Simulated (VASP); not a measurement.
Write the native input for VASP 6.6.1 that does the following.

```yaml
Task: electric field gradients
Functional: PBE
Potentials_or_basis: VASP PAW PBE potentials, release 64 (Al, H, O)
Cutoff: 520 eV
k_mesh: 3 × 7 × 5
Occupations: fermi-dirac, width 0.02 eV
Spin: no spin polarisation
Dipole_correction: no
Further_INCAR_settings: LREAL = Auto; ALGO = Fast; EDIFF = 1e-08; NBANDS = 46
```

The structure of AlHO2 lies in POSCAR:

```
AlHO2
1.0
    9.4210000000      0.0000000000      0.0000000000
    0.0000000000      2.8450000000      0.0000000000
    0.0000000000      0.0000000000      4.4010000000
Al H O
4 4 8
Direct
    0.8554000000      0.2500000000      0.0451000000
    0.1446000000      0.7500000000      0.9549000000
    0.6446000000      0.7500000000      0.5451000000
    0.3554000000      0.2500000000      0.4549000000
    0.0876000000      0.2500000000      0.4095000000
    0.9124000000      0.7500000000      0.5905000000
    0.4124000000      0.7500000000      0.9095000000
    0.5876000000      0.2500000000      0.0905000000
    0.1989000000      0.2500000000      0.7120000000
    0.8011000000      0.7500000000      0.2880000000
    0.3011000000      0.7500000000      0.2120000000
    0.6989000000      0.2500000000      0.7880000000
    0.0532000000      0.2500000000      0.1970000000
    0.9468000000      0.7500000000      0.8030000000
    0.4468000000      0.7500000000      0.6970000000
    0.5532000000      0.2500000000      0.3030000000
```

These files were run (other wordings do the same):

INCAR

```
SYSTEM = AlHO2
ALGO = Fast
EDIFF = 1E-8
ENCUT = 520
GGA = PE
ISIF = 2
ISMEAR = -1
LASPH = .True.
LCHARG = .False.
LEFG = .True.
LREAL = Auto
LWAVE = .False.
NBANDS = 46
NELM = 100
PREC = Accurate
SIGMA = 0.02
```

KPOINTS

```
k-points
0
Gamma
  3 7 5
  0 0 0
```

Potentials or basis: VASP PAW PBE potentials, release 64 (Al, H, O).

Launch:

```bash
$ cat potpaw_PBE.64/Al/POTCAR potpaw_PBE.64/H/POTCAR potpaw_PBE.64/O/POTCAR > POTCAR
$ mpirun -np 1 vasp_std > vasp.out
```

Results of the run:

```yaml
Pressure: 6.7 GPa
Largest_force: 0.613 eV/Å
Band_gap_on_the_k_mesh: 5.75 eV, direct
```

Caveat: an odd mesh through Γ misses points on the zone boundary, where band edges often lie.

Wall time 2.7 min on 1 thread of Intel(R) Xeon(R) Platinum 8488C (Sapphire Rapids) (shared host), peak memory 0.27 GiB.
